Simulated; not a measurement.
# MgTe (Fm-3m): reference runs

How does MgTe come out in PBE? The cell is run as given and disturbed.

Everything below comes from runs of the program. Logs are shortened: lines on timing, memory, paths and dates and some standing lists are left out, and cuts for length are marked.

## 1. The crystal as given

Symmetry: Fm-3m, No. 225, cubic system. The conventional cell has a = 5.945 Å, b = 5.945 Å, c = 5.945 Å, α = 90.00°, β = 90.00°, γ = 90.00°. Te (site symmetry m-3m) is surrounded by 6 Mg at 2.97 Å. Mg (site symmetry m-3m) has 6 Te at 2.97 Å as nearest neighbours.

The cell comes from a database or a generator and needn't be the stable form of this composition.

## 2. Single point, PBE

The input, input.yaml:

```yaml
crystal:
  lattice:
    - [0.0, 2.97239522, 2.97239522]
    - [2.97239522, 0.0, 2.97239522]
    - [2.97239522, 2.97239522, 0.0]
  atoms:
    - { symbol: Te, position: [0.5, 0.5, 0.5] }
    - { symbol: Mg, position: [0.0, 0.0, 0.0] }
kpoints:
  mp_grid: { grid: [8, 8, 8] }
scf:
  occupations: { method: fermi_dirac, width: 0.05 }
hamiltonian:
  xc: pbe
  pseudopotentials: { kind: all_electron, lapw: { basis_error: 0.001 } }
output:
  forces: true
  stress: true
  eigenvalues: true
  populations: true
```

Potentials or basis: all-electron LAPW, scalar-relativistic.

Started as:

```sh
dft run input.yaml --threads 1 --pin off --max-ram 3072MiB --backend cpu --events-out ev --progress --plain --runs-dir out
```

Log:

```text
Warning: RAYON_NUM_THREADS=1 ignored (pool sized by the plan → 1); use --threads N
Te: projections on atomic orbitals take those of the free atom 1s2 2s2 2p6 3s2 3p6 3d10 4s2 4p6 4d10 5s2 5p4, of charge +0.00 (hamiltonian.pseudopotentials.projection_atoms)
Mg: projections on atomic orbitals take those of the free atom 1s2 2s2 2p6 3s2, of charge +0.00 (hamiltonian.pseudopotentials.projection_atoms)
LAPW: plane waves up to 6.641 Å⁻¹, error target 1.0e-3 eV per atom; small_component_spin mean_spin; Mg in spheres of 1.360 Å, 10 of its electrons in bands, Dirac shells []; Te in spheres of 1.612 Å, 24 of its electrons in bands, Dirac shells [] (how accurate: hamiltonian.pseudopotentials.lapw.basis_error, Limitations)
Engine: dft, aarch64-unknown-linux-gnu
Pseudopotentials: kind: all_electron
Pseudopotential: Te, LAPW, valence charge 24, lapw/all_electron/scalar/gaussian/Te, Koelling and Harmon's equation, gaussian nucleus
Pseudopotential: Mg, LAPW, valence charge 10, lapw/all_electron/scalar/gaussian/Mg, Koelling and Harmon's equation, gaussian nucleus
Functional definition: PBE
  parameter kappa = 0.804
  parameter beta = 0.06672455060314922
  exchange = pbe_x(kappa = kappa, mu = beta*pi^2/3)
  correlation = pbe_c(beta = beta)
Crystal: 2 atoms, lattice volume = 52.523 Å³
Basis set: ecut = 168.0381380687179 eV, 259 PW (Γ), exchange–correlation at level 2
Bands: 21, of which v1, the nominal top of the filled ones, is band 17 counted from 1 (16 counted from 0)
Symmetry: 48 space group operations
Space group: Fm-3m (ITA 225), of the structure as read, at distance tolerance 3.7e-5 Å
k-points: 29 of 512
Non-local potential: Te, projectors of the file, none
Non-local potential: Mg, projectors of the file, none
Initial density: superposition of atomic densities (chi_scale 0.1, normalization cell, long waves kept (reshape's long-wave potential 0.00 eV rms))
Initial wavefunctions: plane waves of lowest kinetic energy (no species holds an atomic orbital)
Functional: x = pbe(κ = 0.804, μ = 0.2195149727645171), c = pbe(β = 0.06672455060314922)
iter 1 solved again at ethr=1.57e-3 eV; its pass at ethr=1.00e-1 eV (dr2=5.34e-1 eV) is discarded
SCF iter   1: F=—  HF=-190337.580856 eV  |F-HF|=—  |Δ(HF+E_count)|=         —  Δρ=2.16e-2  dr2=5.35e-1  ethr=1.57e-3  ⟨swp⟩=2.0  Hψ=4038  notcnv=0
preconditioner: auto → none  [insulator: Δε(μ)=1.038 eV  Ē_g=9.811 eV  σ=0.050 eV  W_gap=1.00  n_scr=14 (ndim 8)  ℏωp=14.5 eV  f_vac=0.000  D(μ)=0.00/eV (n_scr^D=0)  ε∞_Penn≈3.2]
iter 2 solved again at ethr=8.55e-5 eV; its pass at ethr=1.57e-3 eV (dr2=2.91e-2 eV) is discarded
SCF iter   2: F=—  HF=-190337.388236 eV  |F-HF|=—  |Δ(HF+E_count)|=   1.93e-1  Δρ=5.89e-3  dr2=2.90e-2  ethr=8.55e-5  ⟨swp⟩=2.0  Hψ=3118  notcnv=0
SCF iter   3: F=—  HF=-190337.383535 eV  |F-HF|=—  |Δ(HF+E_count)|=         —  Δρ=2.19e-3  dr2=3.69e-3  ethr=8.54e-5  ⟨swp⟩=2.0  Hψ=1841  notcnv=0
the basis was enlarged: its passes take 25.9 KiB over the memory plan, 1 of 1 planned eigensolver slots
SCF iter   4: F=—  HF=-190337.384006 eV  |F-HF|=—  |Δ(HF+E_count)|=   4.71e-4  Δρ=4.87e-4  dr2=8.94e-5  ethr=1.09e-5  ⟨swp⟩=2.0  Hψ=1752  notcnv=0
SCF iter   5: F=—  HF=-190337.384119 eV  |F-HF|=—  |Δ(HF+E_count)|=   1.13e-4  Δρ=9.48e-5  dr2=5.31e-6  ethr=2.63e-7  ⟨swp⟩=3.0  Hψ=1828  notcnv=0
SCF iter   6: F=—  HF=-190337.384123 eV  |F-HF|=—  |Δ(HF+E_count)|=   4.50e-6  Δρ=8.09e-6  dr2=4.54e-8  ethr=1.56e-8  ⟨swp⟩=3.0  Hψ=1789  notcnv=0
SCF iter   7: F=-190337.384123 eV  HF=-190337.384123 eV  |F-HF|=3.81e-9  |Δ(HF+E_count)|=   4.21e-8  Δρ=1.95e-6  dr2=2.20e-9  ethr=1.33e-10  ⟨swp⟩=3.0  Hψ=1823  notcnv=0
SCF 1 converged in 7 iterations: F = -190337.384123 eV  dr2 = 2.20e-9
SCF converged after 7 iterations
Free energy (F): -190337.384123 eV
Harris-Foulkes:  -190337.384123 eV  (|F-HF|=3.81e-9)
Internal energy: -190337.383969 eV  (E = F + TS)
E sigma→0 (E₀):  -190337.384046 eV
Entropy (-TS):   -0.000154 eV (-0.077 meV/atom)
Fermi energy:    9.141216 eV
--- Per-component energies (eV) ---
  E_band       = -1465.425503
  E_kinetic    = 200715.716077
  E_xc         = -5240.054951
  E_electrostatic = -385813.045096  (all electrons and nuclei)
  E_smearing   = -0.000154  (= −TS)
  E_closure    = 0.000000  (closes the sum)
  E_atoms      = -190331.125217  (free atoms, spherical and without spin; not in F)
  Σ components = -190337.384123   (vs F -190337.384123, Δ=0.00e0)
  Basis errors (estimates in eV, not in F): energy 3.8e-4 per atom: plane waves 3.4e-4 (1.8e-4 summed), levels above the bands 6.3e-56, relativity 1.2e-8, radial functions 4.2e-5, core shells 2.7e-11; eigenvalues (radial functions only) 2.7e-6; not estimated: angular momenta, meshes, grids; target (lapw.basis_error) 1.0e-3; muffin-tin radii Mg 1.360 Å, Te 1.612 Å
--- Forces (eV/Å), atoms counted from 1 ---
  atom   1  Te     0.00000000    -0.00000000    -0.00000000
  atom   2  Mg     0.00000000    -0.00000000    -0.00000000
  max |Σ_I F_I| component: 9.49e-31 eV/Å
--- Stress (GPa, compression-positive) ---
        0.733243      -0.000000       0.000000
       -0.000000       0.733243       0.000000
        0.000000       0.000000       0.733243
  P = ⅓ Tr σ = 0.7332 GPa (7.332 kbar)
--- Band table (eV; the first three rows and the last of 29) ---
  k-point 0: bands = ["-149.4526", "-99.4919", "-99.4919", "-99.4919", "-67.2184", "-33.9722", "-33.9722", "-33.9722", "-26.8404", "-26.8404", "-26.8293", "-26.8293", "-26.8293", "-2.5480", "8.8776", "8.8776", "8.8776", "11.0744", "14.9100", "14.9100", "14.9100"]
  k-point 1: bands = ["-149.4526", "-99.4919", "-99.4919", "-99.4919", "-67.2184", "-33.9724", "-33.9723", "-33.9723", "-26.8404", "-26.8404", "-26.8292", "-26.8291", "-26.8291", "-2.4186", "7.6652", "8.7869", "8.7869", "11.9605", "14.7326", "15.0682", "15.0682"]
  k-point 2: bands = ["-149.4526", "-99.4919", "-99.4919", "-99.4919", "-67.2184", "-33.9727", "-33.9723", "-33.9723", "-26.8402", "-26.8402", "-26.8289", "-26.8285", "-26.8285", "-2.0665", "5.9274", "8.5938", "8.5938", "12.3291", "14.2730", "14.2730", "15.3793"]
  k-point 28: bands = ["-149.4526", "-99.4919", "-99.4919", "-99.4919", "-67.2184", "-33.9728", "-33.9728", "-33.9727", "-26.8409", "-26.8395", "-26.8283", "-26.8283", "-26.8264", "-1.0347", "5.6556", "5.6556", "6.1408", "12.1438", "14.1763", "15.3075", "15.3075"]
--- Löwdin populations: 2 sites ---
  site symbol       q [e]
     0     Te     53.1764
     1     Mg     10.6427
  spilling = 0.002827 (of n_electrons = 64.000000)
```

Wall time 3.8 s (1 thread of Arm Neoverse V2, shared host); peak memory 0.25 GiB.

Results:

```
Free energy            : -190337.3841 eV
Pressure               : 0.7 GPa
Band gap on the k mesh : 0.45 eV, indirect (least direct gap 2.20 eV)
Loewdin charges        : Te -1.18; Mg +1.36 e
```

Caveat: the atomic charges don't sum to the cell's charge; spin-orbit coupling is left out, which moves the levels of the heavy elements.

## 3. Equation of state, PBE

Potentials or basis: all-electron LAPW, scalar-relativistic.

This step only gathers the single runs of the series.

What came out:

```
Equilibrium volume                      : 26.67 Å³/atom
Bulk modulus                            : 46 GPa
Pressure derivative of the bulk modulus : 4.2
```

Energy against volume, from the lowest point:
```csv
volume (Å³/atom),energy (meV/atom)
24.686,24.15
25.211,12.53
25.736,4.89
26.262,0.83
26.787,0.00
27.312,2.07
27.837,6.78
```

The run has no spin-orbit coupling, so splittings on Te are missing.

## 4. Single point, PBE (atoms moved at random, drawn with an rms of 0.05 Å)

input.yaml: that of step 2 with these lines changed.

```diff
@@ -6,4 +6,4 @@
   atoms:
-    - { symbol: Te, position: [0.5, 0.5, 0.5] }
-    - { symbol: Mg, position: [0.0, 0.0, 0.0] }
+    - { symbol: Te, position: [0.501775, 0.503541, 0.501425] }
+    - { symbol: Mg, position: [-0.002238, -0.0058, 0.016614] }
 kpoints:
```

Started as:

```sh
dft run input.yaml --threads 1 --pin off --max-ram 3072MiB --backend cpu --events-out ev --progress --plain --runs-dir out
```

It took 45 s on 1 thread of Arm Neoverse V2, shared host; peak memory 0.53 GiB.

Results (log left out):

* Free energy: -190337.3817 eV
* Pressure: 0.8 GPa
* Largest force: 0.090 eV/Å
* Band gap on the k mesh: 0.45 eV, indirect (least direct gap 2.20 eV)
* Loewdin charges: Te -1.18; Mg +1.36 e

Forces on the atoms (eV/Å):
```
Te   0.028  0.054 -0.065
Mg  -0.028 -0.054  0.065
```

Levels at points of the mesh, in eV from the valence-band top:
```
              k point  band 15  band 16  band 17  band 18  band 19  band 20
   (0.00, 0.00, 0.00)     0.00     0.00     0.00     2.20     6.03     6.03
  (0.00, 0.00, -0.50)    -4.84    -0.52    -0.51     3.19     4.46     4.47
  (0.00, -0.50, 0.00)    -4.84    -0.52    -0.51     3.19     4.46     4.47
 (0.00, -0.50, -0.50)    -4.08    -1.82    -1.81     0.45     3.10    10.05
  (-0.50, 0.00, 0.00)    -4.84    -0.52    -0.51     3.19     4.47     4.47
 (-0.50, 0.00, -0.50)    -4.08    -1.82    -1.81     0.45     3.10    10.05
 (-0.50, -0.50, 0.00)    -4.08    -1.82    -1.81     0.45     3.10    10.05
(-0.50, -0.50, -0.50)    -4.84    -0.51    -0.51     3.19     4.47     4.47
```

Caveat: the atomic charges don't sum to the cell's charge; spin-orbit coupling is left out, which moves the levels of the heavy elements. A k mesh can miss the band edges.

## 5. Summary

```csv
task,cell,cutoff (eV),basis error allowed,gap on the mesh (eV),pressure (GPa)
single point,as given,168,0.001 eV/atom,0.45,0.7
equation of state,as given,-,0.0005 eV/atom,-,-
single point,"atoms moved at random, drawn with an rms of 0.05 Å",175,0.001 eV/atom,0.45,0.8
```

Alike in all rows: level PBE; potentials or basis all-electron LAPW, scalar-relativistic; no spin polarisation; k mesh 8 × 8 × 8; smearing fermi-dirac 0.05 eV.

Caveats: spin-orbit coupling is left out, which moves the levels of the heavy elements (some runs).

Compare energies only between runs with the same functional and basis.
